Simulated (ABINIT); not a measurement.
Runs of ABINIT 10.8.3 (patched build) on In2Au. It takes space group Fm-3m (No. 225, cubic). The conventional cell has a = 6.502 Å, b = 6.502 Å, c = 6.502 Å, α = 90.00°, β = 90.00°, γ = 90.00°. Au (site symmetry m-3m) has 8 In at 2.82 Å as nearest neighbours. In (site symmetry -43m) is surrounded by 4 Au at 2.82 Å. 

```csv
task,level,potentials or basis,k mesh,mesh quality,gap on the mesh (eV),pressure (GPa)
band structure,HCTH407,JTH PAW PBE v2.0,7 × 7 × 7,not flagged,none,7.5
band structure,PBEsol,JTH PAW PBE v2.0 sp,7 × 7 × 7,not flagged,none,(b)
single point,PBE,JTH PAW PBE v2.0,4 × 4 × 4,coarse,none,5.4
band structure,BP86,JTH PAW PBE v2.0,7 × 7 × 7,not flagged,none,(a)
single point,PBEsol,JTH PAW PBE v2.0,6 × 6 × 6,not flagged,none,1.2
```

Alike in all rows: no spin polarisation; cell as given; cutoff (eV) 680; smearing fermi-dirac 0.05 eV.

Question: Estimate the missing entries.

Answer: (a) 6.6; (b) 2.2.

Caveats: some runs use coarse meshes; the PAW data sets were made with another functional, which shifts forces and pressure a little (some runs); spin-orbit coupling is left out, which moves the levels of the heavy elements (some runs); this set keeps more shells in the core, which shifts pressures and gaps (some runs); the atomic spheres overlap (some runs).

A k mesh can miss the band edges, and the runs leave out spin-orbit coupling on Au, In.

A gap of «none» marks a metal or a gap under the smearing width.

The runs don't all hold the same shells in valence.

Wall times with 3 atoms in the input: PBE single point, 55 s; PBEsol single point, 2.1 min; PBEsol band structure, 4.3 min; HCTH407 band structure, 8.3 min; BP86 band structure, 11 min. They ran on one thread of Arm Neoverse N1 or Arm Neoverse V1. Launch command: `abinit run.abi > log 2>&1`. This isn't a like-for-like benchmark. The hosts were shared, so the times are rough.
